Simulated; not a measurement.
Input and command of a calculation (plane waves; scalar-relativistic PAW potentials unless the input names others):

```yaml
crystal:
  lattice:
    - [-2.0340734954, 3.5231186404, 0.0]
    - [0.0, 0.0, 5.1277305414]
    - [6.1022204862, 3.5231186404, 0.0]
  atoms:
    - { symbol: Se, position: [0.8763274774, 0.3333333333, 0.1236725226] }
    - { symbol: Se, position: [0.3763274774, 0.3333333333, 0.6236725226] }
    - { symbol: Se, position: [0.7473450451, 0.6666666667, 0.5] }
    - { symbol: Se, position: [0.2473450451, 0.6666666667, 0.0] }
    - { symbol: Se, position: [0.3763274774, 0.0, 0.3763274774] }
    - { symbol: Se, position: [0.8763274774, 0.0, 0.8763274774] }
basis:
  ecutwfc: 420
kpoints:
  mp_grid: { grid: [8, 6, 6] }
hamiltonian:
  xc: pbe
  dispersion: d3bj
scf:
  occupations: { method: fermi_dirac, width: 2.0 }
  max_iter: 60
output:
  forces: true
  eigenvalues: true
  stress: true
```

```bash
dft run input.yaml --threads 1 --pin off --max-ram 2560MiB --backend cpu --events-out ev --progress --plain --runs-dir out
```

Abridged log:
```
band count auto-derived: 132 (N_el = 96.0; filled up to band 48; 58 by the electrons, moments and atoms)
Pseudopotentials: kind: paw
Pseudopotential: Se, paw, valence charge 16, recommended cutoff 420 eV (normal)
Functional definition: PBE
Crystal: 6 atoms, lattice volume = 146.987 Å³
Basis set: ecut = 420 eV, 2855 PW (Γ), exchange–correlation on 60×72×96 points (8 copies of the dense FFT grid, shifted against one another)
Bands: 132, of which v1, the nominal top of the filled ones, is band 48 counted from 1 (47 counted from 0)
Symmetry: 4 space group operations
Space group: P3121 (ITA 152), of the structure as read, at distance tolerance 5.3e-5 Å
k-points: 100 of 288 (time reversal used)
Initial density: superposition of atomic densities (neutral atoms: chi_scale 0, normalization atom), corrected by the library's trained network
Initial wavefunctions: pseudopotential atomic-orbital guess
Functional: x = pbe(κ = 0.804, μ = 0.21951497), c = pbe(β = 0.06672455)
SCF iter   1: F=—  HF=-32836.038843 eV  |F-HF|=—  |Δ(HF+E_count)|=         —  Δρ=2.03e-2  dr2=3.94e-1  ethr=1.77e-3  ⟨swp⟩=8.5  Hψ=60709  notcnv=0
SCF iter   2: F=—  HF=-32835.978264 eV  |F-HF|=—  |Δ(HF+E_count)|=   6.06e-2  Δρ=5.22e-3  dr2=5.25e-2  ethr=4.10e-4  ⟨swp⟩=2.0  Hψ=18019  notcnv=0
SCF iter   3: F=—  HF=-32835.962060 eV  |F-HF|=—  |Δ(HF+E_count)|=   1.62e-2  Δρ=1.78e-3  dr2=6.27e-3  ethr=5.47e-5  ⟨swp⟩=2.1  Hψ=21316  notcnv=0
SCF iter   4: F=—  HF=-32835.960113 eV  |F-HF|=—  |Δ(HF+E_count)|=   1.95e-3  Δρ=2.73e-4  dr2=1.12e-4  ethr=6.53e-6  ⟨swp⟩=2.0  Hψ=18674  notcnv=0
SCF iter   5: F=—  HF=-32835.960223 eV  |F-HF|=—  |Δ(HF+E_count)|=   1.11e-4  Δρ=5.84e-5  dr2=6.50e-6  ethr=1.16e-7  ⟨swp⟩=2.1  Hψ=17421  notcnv=0
SCF iter   6: F=—  HF=-32835.960075 eV  |F-HF|=—  |Δ(HF+E_count)|=   1.48e-4  Δρ=1.57e-5  dr2=5.57e-7  ethr=6.77e-9  ⟨swp⟩=2.0  Hψ=17802  notcnv=0
SCF iter   7: F=-32835.960075 eV  HF=-32835.960075 eV  |F-HF|=1.47e-8  |Δ(HF+E_count)|=   2.10e-7  Δρ=3.20e-6  dr2=7.60e-9  ethr=1.04e-10  ⟨swp⟩=7.1  Hψ=51116  notcnv=0
SCF 1 converged in 7 iterations: F = -32835.960075 eV  dr2 = 7.60e-9
SCF converged after 7 iterations
Free energy (F): -32835.960075 eV
Harris-Foulkes:  -32835.960075 eV  (|F-HF|=1.47e-8)
Internal energy: -32795.670894 eV  (E = F + TS)
E sigma→0 (E₀):  -32815.815484 eV
Entropy (-TS):   -40.289181 eV (-6714.863 meV/atom)
Fermi energy:    8.778853 eV
  E_disp       = -2.137511  (pairwise vdW)
--- Forces (eV/Å), atoms counted from 1 ---
  atom   1  Se     2.41704553     0.00000027    -0.00000021
  atom   2  Se     2.41704553     0.00000027    -0.00000021
  atom   3  Se    -1.20852300     2.09322323     0.00000000
  atom   4  Se    -1.20852300     2.09322323     0.00000000
  atom   5  Se    -1.20852300    -2.09322270     0.00000021
  atom   6  Se    -1.20852300    -2.09322270     0.00000021
--- Stress (GPa, compression-positive) ---
       15.550602       0.000001      -0.000005
        0.000001      15.550601      -0.000003
       -0.000005      -0.000003      23.880530
  P = ⅓ Tr σ = 18.3272 GPa (183.272 kbar)
```

Task: What should be changed?

Result: The fault is a smearing of electronvolts (scf.occupations: {"method": "gaussian", "width": 0.1} → {"method": "fermi_dirac", "width": 2.0}, the first being the value of the sound run). Setting it back cures it. The run converged all the same, with an energy at zero smearing 104 meV/atom above the reference's, pressure 18.33 GPa, largest force 2.417 eV/Å, gap on the mesh 0.67 eV, so convergence alone doesn't show that an input is right. A reference run on usual settings, whose relaxation ended at this geometry, converged, and the end of its own relaxation has pressure -0.01 GPa, largest force 0.003 eV/Å, gap on the mesh 0.60 eV.

It took 99 s on 1 thread of Intel(R) Xeon(R) 6975P-C (Granite Rapids), on a shared host, peak memory 1.6 GiB.